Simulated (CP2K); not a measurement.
BiTeBr:

```
Bi Te Br
1.0
     4.30963    0.00000    0.00000
    -2.15481    3.73224    0.00000
     0.00000    0.00000    6.80777
Bi Te Br
1 1 1
Direct
  0.00000 0.00000 0.00615
  0.33333 0.66667 0.26093
  0.66667 0.33333 0.73292
```

The cell is a database's computed one.

Program: CP2K 2026.2. Alike in all runs: task band structure; no spin polarisation; cell as given; k mesh 7 × 7 × 4.

**Question.** Order these runs on this cell by their pressure, lowest first.
A. level LDA; potentials or basis GTH_POTENTIALS Bi GTH-PADE-q5, Te GTH-PADE-q6, Br GTH-PADE-q7; TZVP-MOLOPT-PBE-GTH basis; smearing fermi-dirac 0.05 eV; points a segment of the path (NPOINTS) 10; bands added on the path 6; CUTOFF of the grids 450 Ry
B. level r2SCAN; potentials or basis POTENTIAL_UZH Bi GTH-SCAN-q5, Te GTH-SCAN-q6, Br GTH-SCAN-q7; TZVP-MOLOPT-SCAN-GTH basis; smearing fermi-dirac 0.05 eV; points a segment of the path (NPOINTS) 6; bands added on the path 2; CUTOFF of the grids 675 Ry
C. level PBE; potentials or basis POTENTIAL_UZH Bi GTH-PBE-q5, Te GTH-PBE-q6, Br GTH-PBE-q7; TZVP-MOLOPT-PBE-GTH basis; smearing fermi-dirac 0.0259 eV; points a segment of the path (NPOINTS) 8; bands added on the path 4; CUTOFF of the grids 450 Ry

**Answer.** A (-2.0 GPa), B (-0.5 GPa), C (1.4 GPa).

Caveats: the basis of atomic orbitals isn't converged, which shifts pressures, moduli and gaps; this functional lacks dispersion, which binds the layers, so the pressure and a relaxed spacing across them are unreliable (some runs).

Wall times with 3 atoms in the input: LDA band structure, 18 s; PBE band structure, 20 s; r2SCAN band structure, 87 s. They ran on one thread of Arm Neoverse V1. Launch command: `OMP_NUM_THREADS=1 cp2k.psmp -i bitebr_bands.inp -o bitebr_bands.out`. This isn't a like-for-like benchmark. The hosts were shared, so the times are rough.
